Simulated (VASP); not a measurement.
ScF3:

```xyz
4
Lattice="4.0125 0.0000 0.0000 0.0000 4.0125 0.0000 0.0000 0.0000 4.0125" Properties=species:S:1:pos:R:3 pbc="T T T"
Sc    0.0000    0.0000    0.0000
F     2.0062    0.0000    0.0000
F     0.0000    2.0062    0.0000
F     0.0000    0.0000    2.0062
```

| Quantity | Value |
| --- | --- |
| Program | VASP 6.6.1 |
| Task | relaxation of cell and atoms |
| Functional | PBE |
| Dispersion | D3(BJ) |
| Potentials or basis | VASP PAW PBE potentials, release 64 (Sc_sv, F) |
| Cutoff | 600 eV |
| k mesh | 8 × 8 × 8 |
| Occupations | gaussian, width 0.03 eV |
| Spin | no spin polarisation |

At the start: pressure 3.1 GPa; volume 16.15 Å³/atom.

Q: Where does the relaxation end?

A: Over 3 steps the energy falls by 4.8 meV/atom and the volume is 16.66 Å³/atom (+3.2 %); space group Pm-3m (No. 221, to 0.05 Å).

Step by step:
| step | energy change (eV) | largest force (eV/Å) | pressure (GPa) | volume (Å³) |
| --- | --- | --- | --- | --- |
| 1 | 0.0000 | 0.0000 | 3.06 | 64.60 |
| 2 | -0.0158 | 0.0000 | -1.15 | 67.53 |
| 3 | -0.0190 | 0.0000 | 0.00 | 66.65 |

Final structure:
```cif
data_structure
_symmetry_space_group_name_H-M 'P 1'
_symmetry_Int_Tables_number 1
_cell_length_a 4.0545
_cell_length_b 4.0545
_cell_length_c 4.0545
_cell_angle_alpha 90.000
_cell_angle_beta 90.000
_cell_angle_gamma 90.000
_cell_volume 66.65
loop_
_atom_site_label
_atom_site_type_symbol
_atom_site_fract_x
_atom_site_fract_y
_atom_site_fract_z
_atom_site_occupancy
Sc1 Sc 0.00000 0.00000 0.00000 1
F1 F 0.50000 0.00000 0.00000 1
F2 F 0.00000 0.50000 0.00000 1
F3 F 0.00000 0.00000 0.50000 1
```

Timing: the PBE+D3(BJ) cell relaxation behind this (4 atoms in its input) needed 46 s of wall time on one MPI rank of Intel Xeon Platinum 8488C (Sapphire Rapids). The command was `mpirun -np 1 vasp_std > vasp.out`. The host was shared with other jobs.
